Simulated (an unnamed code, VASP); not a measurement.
# B26P27W (W_B): VASP beside the unnamed code

One calculation is typed for both programs; each brings its own data sets. How far apart do they land? The structure shown is the start of the unnamed-code relaxation below; VASP solves that cell, so the two are compared at the walk's first step.

Method: plane waves, with VASP 6.6.1 beside it; r2SCAN, in the unnamed code.

## (1) The starting structure

The cell holds 54 atoms: 26 B, 27 P and 1 W. Its edges and angles: a = 9.623 Å, b = 9.623 Å, c = 9.623 Å, α = 60.0°, β = 60.0°, γ = 60.0°. It derives from BP (BP (F-43m)). Nearest the centre at fractional (0.667, 0.333, 0.667): W54 at 0.05 Å, P40 at 1.97 Å, P37 at 1.99 Å, P38 at 2.00 Å, P46 at 2.01 Å, B3 at 3.16 Å, B19 at 3.17 Å, B6 at 3.17 Å.

## (2) the unnamed code: relaxation, r2SCAN

The unnamed code runs on its PAW soft_1 files.

The two programs are compared at the cell with which this relaxation starts, whose forces are those of its first step.

input.yaml reads:

```yaml
crystal:
  lattice:
    - [0.0, 6.80455623, 6.80455623]
    - [6.80455623, 0.0, 6.80455623]
    - [6.80455623, 6.80455623, 0.0]
  atoms:
    - { symbol: B, position: [0.0, 0.0, 0.0] }
    - { symbol: P, position: [0.25, 0.25, 0.25] }
    - { symbol: B, position: [0.0, 0.0, 0.33333333] }
    - { symbol: P, position: [0.25, 0.25, 0.58333333] }
    - { symbol: B, position: [0.0, 0.0, 0.66666667] }
    - { symbol: P, position: [0.25, 0.25, 0.91666667] }
    - { symbol: B, position: [0.0, 0.33333333, 0.0] }
    - { symbol: P, position: [0.25, 0.58333333, 0.25] }
    - { symbol: B, position: [0.0, 0.33333333, 0.33333333] }
    - { symbol: P, position: [0.25, 0.58333333, 0.58333333] }
    - { symbol: B, position: [0.0, 0.33333333, 0.66666667] }
    - { symbol: P, position: [0.25, 0.58333333, 0.91666667] }
    - { symbol: B, position: [0.0, 0.66666667, 0.0] }
    - { symbol: P, position: [0.25, 0.91666667, 0.25] }
    - { symbol: B, position: [0.0, 0.66666667, 0.33333333] }
    - { symbol: P, position: [0.25, 0.91666667, 0.58333333] }
    - { symbol: B, position: [0.0, 0.66666667, 0.66666667] }
    - { symbol: P, position: [0.25, 0.91666667, 0.91666667] }
    - { symbol: B, position: [0.33333333, 0.0, 0.0] }
    - { symbol: P, position: [0.58333333, 0.25, 0.25] }
    - { symbol: B, position: [0.33333333, 0.0, 0.33333333] }
    - { symbol: P, position: [0.58333333, 0.25, 0.58333333] }
    - { symbol: B, position: [0.33333333, 0.0, 0.66666667] }
    - { symbol: P, position: [0.58333333, 0.25, 0.91666667] }
    - { symbol: B, position: [0.33333333, 0.33333333, 0.0] }
    - { symbol: P, position: [0.58333333, 0.58333333, 0.25] }
    - { symbol: B, position: [0.33333333, 0.33333333, 0.33333333] }
    - { symbol: P, position: [0.58333333, 0.58333333, 0.58333333] }
    - { symbol: B, position: [0.33333333, 0.33333333, 0.66666667] }
    - { symbol: P, position: [0.58333333, 0.58333333, 0.91666667] }
    - { symbol: B, position: [0.33333333, 0.66666667, 0.0] }
    - { symbol: P, position: [0.58333333, 0.91666667, 0.25] }
    - { symbol: B, position: [0.33333333, 0.66666667, 0.33333333] }
    - { symbol: P, position: [0.58333333, 0.91666667, 0.58333333] }
    - { symbol: B, position: [0.33333333, 0.66666667, 0.66666667] }
    - { symbol: P, position: [0.58333333, 0.91666667, 0.91666667] }
    - { symbol: B, position: [0.66666667, 0.0, 0.0] }
    - { symbol: P, position: [0.91666667, 0.25, 0.25] }
    - { symbol: B, position: [0.66666667, 0.0, 0.33333333] }
    - { symbol: P, position: [0.91666667, 0.25, 0.58333333] }
    - { symbol: B, position: [0.66666667, 0.0, 0.66666667] }
    - { symbol: P, position: [0.91666667, 0.25, 0.91666667] }
    - { symbol: B, position: [0.66666667, 0.33333333, 0.0] }
    - { symbol: P, position: [0.91666667, 0.58333333, 0.25] }
    - { symbol: B, position: [0.66666667, 0.33333333, 0.33333333] }
    - { symbol: P, position: [0.91666667, 0.58333333, 0.58333333] }
    - { symbol: W, position: [0.66666667, 0.33333333, 0.66666667], spin: 3.0 }
    - { symbol: P, position: [0.91666667, 0.58333333, 0.91666667] }
    - { symbol: B, position: [0.66666667, 0.66666667, 0.0] }
    - { symbol: P, position: [0.91666667, 0.91666667, 0.25] }
    - { symbol: B, position: [0.66666667, 0.66666667, 0.33333333] }
    - { symbol: P, position: [0.91666667, 0.91666667, 0.58333333] }
    - { symbol: B, position: [0.66666667, 0.66666667, 0.66666667] }
    - { symbol: P, position: [0.91666667, 0.91666667, 0.91666667] }
  host:
    repeats: [3, 3, 3]
    atoms:
      - { symbol: B, position: [0.0, 0.0, 0.0] }
      - { symbol: P, position: [0.75, 0.75, 0.75] }
basis:
  ecutwfc: 500
  xc_grid: 2
hamiltonian:
  xc: r2scan
  pseudopotentials: { kind: paw, paw: { folder: soft_1 } }
kpoints:
  mp_grid: { grid: [2, 2, 2], shift: [0.5, 0.5, 0.5] }
magnetization:
  spin_polarized: true
  initial_magnetization: 3
  spin_locking: { lock_magnetization: hard }
scf:
  occupations: { method: fixed }
  max_iter: 80
output:
  forces: true
  charged_corrections:
    epsilon: 9.31
    static_epsilon: 9.42
    defect_position: [0.666667, 0.333333, 0.666667]
relax:
  f_tol: 0.02
  max_steps: 80
  random_displacement: { amplitude: 0.05, seed: 1810 }
checkpoint:
  write: "../q0_M3.relax.run"
  compress: false
  write_wavefunctions: true
  write_every: 100000
```

On the command line:

```bash
> dft run input.yaml --threads 4 --pin off --max-ram 7536MiB --backend cpu --events-out ev --progress --plain --runs-dir out
```

Numbers of over 12 decimals in the logs are rounded to 6 here.

Output:

```text
Warning: This run holds its total moment fixed (magnetization.spin_locking.lock_magnetization: hard) and mixes its density by anderson or broyden (scf.mixing.algorithm, typed or taken by auto). Slabs with a fixed moment have converged under broyden above another state at the same moment, at the default mixing steps and at smaller ones, and under scf.lower_state_search: standard, light or off a state that such a mixer [...]
Engine: dft, aarch64-unknown-linux-gnu
Pseudopotentials: kind: paw
Pseudopotential: B, paw, valence charge 3, recommended cutoff 500 eV (meta_gga), soft_1/B.paw
Pseudopotential: P, paw, valence charge 5, recommended cutoff 500 eV (meta_gga), soft_1/P.paw
Pseudopotential: W, paw, valence charge 14, recommended cutoff 500 eV (meta_gga), soft_1/W.paw
Functional definition: r2SCAN
  parameter k0 = 0.174
  parameter k1 = 0.065
  parameter a1 = 4.9479
  exchange = r2scan_x(k0 = k0, k1 = k1, a1 = a1)
  correlation = r2scan_c
Crystal: 54 atoms, lattice volume = 630.129 Å³
Basis set: ecut = 500 eV, 16049 PW (Γ), exchange–correlation on 144×144×144 points (8 copies of the dense FFT grid, shifted against one another)
Bands: 169, of which v1, the nominal top of the filled ones, is band 114 counted from 1 (113 counted from 0)
Symmetry: 1 space group operations
k-points: 4 of 8 (time reversal used)
Non-local potential: B, projectors of the file, l = 0: 2, l = 1: 2, l = 2: 1
Non-local potential: P, projectors of the file, l = 0: 2, l = 1: 2, l = 2: 1
Non-local potential: W, projectors of the file, l = 0: 3, l = 1: 2, l = 2: 2, l = 3: 1
PAW form: soft (Blöchl's): semilocal exchange-correlation on the pseudo side does not see the compensation charge
PAW frozen core: B, regenerated for the run's functional (the file was generated under x = pbe(κ = 0.804, μ = 0.219515), c = pbe(β = 0.066725))
PAW frozen core: P, regenerated for the run's functional (the file was generated under x = pbe(κ = 0.804, μ = 0.219515), c = pbe(β = 0.066725))
PAW frozen core: W, regenerated for the run's functional (the file was generated under x = pbe(κ = 0.804, μ = 0.219515), c = pbe(β = 0.066725))
PAW one-centre angular grid: B, 302 points (default); XC on 223 of its mesh's 2233 points in the sphere
PAW one-centre angular grid: P, 302 points (default); XC on 160 Gauss nodes
PAW one-centre angular grid: W, 590 points (default); XC on 160 Gauss nodes
Initial density: superposition of atomic densities (chi_scale 0.1, normalization cell)
Starting moments: Σ|m| = 3 μB on 1 of 54 sites
Initial wavefunctions: pseudopotential atomic-orbital guess
Functional: x = r2scan, c = r2scan; τ floored in thin density (d = 2e-4 eV/Å³)
SCF iter   1: F=—  HF=-34988.230392 eV  |F-HF|=—  |Δ(HF+E_count)|=         —  Δρ=4.84e-2 (↑4.46e-2 ↓4.84e-2)  dr2=5.42e1  dr2_τ=1.66e0  dr2_m=1.99e0  M=3.000 μB ∫|m|=3.024 μB  β_m=1.20  ethr=3.10e-3  ⟨swp⟩=7.0  Hψ=5656  notcnv=0  defer=411
preconditioner: auto → Resta (q_TF=auto, 2.301 Å⁻¹)  ε∞=4.6  [insulator: Δε(μ)=0.012 eV  Ē_g=11.535 eV  n_scr=136 (ndim 8)  ℏωp=21.9 eV  f_vac=0.000  ε∞_Penn≈4.6]
spin=Collinear: Resta preconditioning applied to the charge; magnetization (m = ρ↑ − ρ↓) channel mixes plain (no charge-response kernel on spin).
SCF iter   2: F=—  HF=-34982.006961 eV  |F-HF|=—  |Δ(HF+E_count)|=    6.22e0  Δρ=3.00e-2 (↑2.96e-2 ↓3.00e-2)  dr2=2.20e1  dr2_τ=1.00e-1  dr2_m=6.64e-2  M=3.000 μB ∫|m|=3.047 μB  β_m=1.20  ethr=3.10e-3  ⟨swp⟩=3.0  Hψ=2373  notcnv=0  defer=421  κ⁻¹=1.0e0(r=1)
SCF iter   3: F=—  HF=-34979.685887 eV  |F-HF|=—  |Δ(HF+E_count)|=    2.32e0  Δρ=1.67e-2 (↑1.67e-2 ↓1.65e-2)  dr2=6.45e0  dr2_τ=3.41e-2  dr2_m=3.06e-2  M=3.000 μB ∫|m|=3.146 μB  β_m=1.20  ethr=3.10e-3  ⟨swp⟩=2.5  Hψ=1608  notcnv=0  defer=422  κ⁻¹=2.0e-1(r=2)
SCF iter   4: F=—  HF=-34979.059990 eV  |F-HF|=—  |Δ(HF+E_count)|=   6.26e-1  Δρ=5.51e-3 (↑5.51e-3 ↓5.47e-3)  dr2=7.62e-1  dr2_τ=3.55e-3  dr2_m=3.95e-3  M=3.000 μB ∫|m|=3.163 μB  β_m=1.20  ethr=2.84e-3  ⟨swp⟩=2.9  Hψ=1958  notcnv=0  defer=422  κ⁻¹=1.8e-2(r=3)
SCF iter   5: F=—  HF=-34979.053555 eV  |F-HF|=—  |Δ(HF+E_count)|=   6.44e-3  Δρ=2.87e-3 (↑2.85e-3 ↓2.87e-3)  dr2=2.25e-1  dr2_τ=8.00e-4  dr2_m=6.93e-4  M=3.000 μB ∫|m|=3.118 μB  β_m=1.20  ethr=3.35e-4  ⟨swp⟩=2.0  Hψ=1080  notcnv=0  defer=428  κ⁻¹=4.7e-3(r=4)
[...]
k-point 2 ↑: bands = [... 110 lower, 8.7681, 8.9457, 9.2629, 9.6013, 10.9915, 11.5851, 11.8482, 11.8635, ... 51 higher]
  k-point 3 ↓: bands = [... 110 lower, 8.8775, 9.0807, 10.7466, 11.1540, 11.3725, 11.8055, 12.1158, 12.2437, ... 51 higher]
--- Relaxed structure (6 steps of the walk, 6 accepted, 0 SCFs on fresh bases) ---
  F+E_penalty+E_count = -34985.45993763 eV   max|allowed force component| = 7.119e-3 eV/Å
  atoms:
    - { symbol: B, position: [0.000394134, -0.000628246, 0.000514814] }
    - { symbol: P, position: [0.249896, 0.249663, 0.250006] }
    - { symbol: B, position: [0.000310164, -0.000512885, 0.333558] }
    - { symbol: P, position: [0.250681, 0.249877, 0.583959] }
    - { symbol: B, position: [0.00420271, -0.00576581, 0.667781] }
    - { symbol: P, position: [0.250313, 0.249044, 0.917196] }
    - { symbol: B, position: [0.000498753, 0.332386, 0.000586797] }
    - { symbol: P, position: [0.250076, 0.583125, 0.250197] }
    - { symbol: B, position: [0.00418181, 0.333718, 0.328309] }
    - { symbol: P, position: [0.250303, 0.583117, 0.583123] }
    - { symbol: B, position: [0.00468976, 0.333600, 0.667662] }
    - { symbol: P, position: [0.250468, 0.583060, 0.917143] }
    - { symbol: B, position: [0.000481686, 0.666506, 0.000582946] }
    - { symbol: P, position: [0.250111, 0.916147, 0.250229] }
    - { symbol: B, position: [0.000391208, 0.666428, 0.333471] }
    - { symbol: P, position: [0.249916, 0.915911, 0.583740] }
    - { symbol: B, position: [0.000480097, 0.666499, 0.666480] }
    - { symbol: P, position: [0.250084, 0.916110, 0.917207] }
    - { symbol: B, position: [0.333449, -0.000523185, 0.000425237] }
    - { symbol: P, position: [0.583826, 0.249874, 0.250800] }
    - { symbol: B, position: [0.333392, -0.000572994, 0.333510] }
    - { symbol: P, position: [0.573044, 0.239074, 0.573164] }
    - { symbol: B, position: [0.333601, -0.000354645, 0.667178] }
    - { symbol: P, position: [0.570855, 0.236883, 0.954353] }
    - { symbol: B, position: [0.328260, 0.333698, 0.00428986] }
    - { symbol: P, position: [0.583005, 0.583116, 0.250419] }
    - { symbol: B, position: [0.333608, 0.333100, 0.333727] }
    - { symbol: P, position: [0.570884, 0.620139, 0.570999] }
    - { symbol: B, position: [0.328970, 0.333540, 0.667619] }
    - { symbol: P, position: [0.582940, 0.583184, 0.917268] }
    - { symbol: B, position: [0.333362, 0.666438, 0.000505135] }
    - { symbol: P, position: [0.583616, 0.915925, 0.250026] }
    - { symbol: B, position: [0.333443, 0.666355, 0.333570] }
    - { symbol: P, position: [0.583830, 0.916693, 0.583956] }
    - { symbol: B, position: [0.328247, 0.670209, 0.667778] }
    - { symbol: P, position: [0.583006, 0.916337, 0.917198] }
    - { symbol: B, position: [0.667664, -0.00577415, 0.00432403] }
    - { symbol: P, position: [0.917077, 0.249044, 0.250418] }
    - { symbol: B, position: [0.667043, -0.00035306, 0.333722] }
    - { symbol: P, position: [0.954308, 0.236862, 0.570932] }
    - { symbol: B, position: [0.667531, -0.00502207, 0.667628] }
    - { symbol: P, position: [0.917153, 0.248979, 0.917267] }
    - { symbol: B, position: [0.667558, 0.333599, 0.00479791] }
    - { symbol: P, position: [0.917019, 0.583069, 0.250570] }
    - { symbol: B, position: [0.667511, 0.333540, 0.329082] }
    - { symbol: P, position: [0.917150, 0.583182, 0.583058] }
    - { symbol: W, position: [0.668657, 0.334471, 0.668710] }
    - { symbol: P, position: [0.916924, 0.582954, 0.917032] }
    - { symbol: B, position: [0.666362, 0.666500, 0.000598265] }
    - { symbol: P, position: [0.917085, 0.916119, 0.250188] }
    - { symbol: B, position: [0.667660, 0.670214, 0.328364] }
    - { symbol: P, position: [0.917086, 0.916333, 0.583112] }
    - { symbol: B, position: [0.667547, 0.670687, 0.667677] }
    - { symbol: P, position: [0.917031, 0.916481, 0.917152] }
```

The job ended after 6.7 min (4 threads of Arm Neoverse V1, shared host; peak memory 3.7 GiB).

(Continued in part 2 of 2.)

[Lines on the potential files, build, host, timing and source positions are cut from VASP's logs without a mark.]

[Logs are printed without paths, hosts, clocks, repeated set-up lines and the standing remarks that a program may print on its own settings, such as how far it seeks lower states.]

[Hosts, paths, dates, database ids (printed as entryN), source tags and the programs' standing remarks are cut or masked in the printed files.]

[VASP runs that did not converge can be left out without a line of their own.]
